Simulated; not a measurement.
4 guesses for CdS2 and where they end

Method: DFT PBE, scalar-relativistic, plane waves, PAW. All cells share a 420 eV cutoff and Γ-centred k meshes spaced at most about 0.3 Å⁻¹ (about 0.25 or finer for metals, 2π included). No spin polarisation in the final relaxations.

Each guess was relaxed in cell and atoms at zero pressure, within the symmetry of its start. Temperature and zero-point effects are left out. Coordination counts S atoms around Cd (those within 1.25 times the shortest such distance or 1.15 times the sum of covalent radii; a plus sign parts nearer from farther groups).

| guess | made from | start group | V start (Å³/atom) | end group | V end (Å³/atom) | coordination at the end | gap on mesh (eV) | E over the lowest end (meV/atom) |
| --- | --- | --- | --- | --- | --- | --- | --- | --- |
| 1 | random cell | R-3m | 26.4 | ? | ? | ? | ? | ? |
| 2 | random cell | Cmmm | 28.1 | P4/mmm | 22.6 | Cd 4 | 0 | 559 |
| 3 | a Materials Project cell | Pa-3 | 21.4 | Pa-3 (pyrite) | 21.9 | Cd 6 | 1.21 | 0 |
| 4 | random cell | Cmcm | 25.9 | Cmcm | 23.4 | Cd 5 | 0 | 537 |

Guess 1 as it starts:

```
CELL_PARAMETERS angstrom
3.23439 1.86738 4.36731
-3.23439 1.86738 4.36731
0.00000 -3.73476 4.36731
ATOMIC_POSITIONS crystal
Cd 0.89633 0.89633 0.89633
Cd 0.10367 0.10367 0.10367
S 0.50000 0.50000 0.00000
S 0.00000 0.50000 0.50000
S 0.50000 0.00000 0.50000
S 0.50000 0.50000 0.50000
```

Question: Fill in the missing row: what does this guess relax into, and where does it rank?

Answer: It ends in space group R-3m (No. 166), with a = 6.844 Å, c = 9.272 Å, 20.9 Å³/atom and no gap. It lies 0.52 eV/atom over the lowest end, above guess 3 and below guess 4. Counting S atoms around Cd, this end has Cd 3+1 and the lowest (guess 3) has Cd 6. The lowest (guess 3) holds S–S pairs (shortest 2.09 Å); in this end the shortest S–S distance is 2.51 Å, near bonding range too.

```yaml
crystal:
  lattice:
    - [3.42220, 1.97581, 3.09055]
    - [-3.42220, 1.97581, 3.09055]
    - [0.00000, -3.95162, 3.09055]
  atoms:
    - { symbol: Cd, position: [0.85494, 0.85494, 0.85494] }
    - { symbol: Cd, position: [0.14506, 0.14506, 0.14506] }
    - { symbol: S, position: [0.50000, 0.50000, 0.00000] }
    - { symbol: S, position: [0.00000, 0.50000, 0.50000] }
    - { symbol: S, position: [0.50000, 0.00000, 0.50000] }
    - { symbol: S, position: [0.50000, 0.50000, 0.50000] }
```

Formation energies are uncorrected and refer to the elements' standard structures at the same level.

Question: Is the lowest end bound against the elements?

Answer: Yes: its formation energy is −0.341 eV/atom. Whether it is stable depends on the other phases of the system, which aren't compared here.

Kohn–Sham gaps at this level usually fall short of measured ones. The reference form of S is held partly by dispersion forces, which this level lacks. Cells relaxed within their symmetry can be saddle points. Some candidate types were left out of the draw beforehand, so a known form may be missing.

Only the pyrite end has a gap, and it lies far below the three metallic ends. Its short S–S pairs explain both: as S₂²⁻ they need just the two electrons that Cd²⁺ supplies, which fills the π* levels and leaves the strongly antibonding σ* level empty. Without such pairing, sulfur would need more electrons than cadmium can give, since its 4d shell is too deep to take part, and holes remain in the S 3p bands. The R-3m end fits this picture, as its contacts of 2.51 Å are too stretched for normal disulfide bonds. For the other two metals the same cause is probable, but their S–S distances aren't given.

Neither packing nor coordination sets the order: the R-3m end is denser than pyrite yet much higher in energy, and Cd 3+1 lies slightly below Cd 5. All three metals lie further above pyrite than pyrite lies below the elements, so they are unbound even against cadmium and sulfur.

Timing: 4 of the runs behind this (PBE cell relaxation; inputs of 3 to 12 atoms) needed 66 s to 4.8 min of wall time each, on one thread of Intel Xeon at 2.7 GHz. Launch command: `dft run input.yaml --threads 1 --pin off --max-ram 2560MiB --backend cpu --events-out ev --progress --plain --runs-dir out`. The hosts were shared, so the times are rough. The program was a development build.
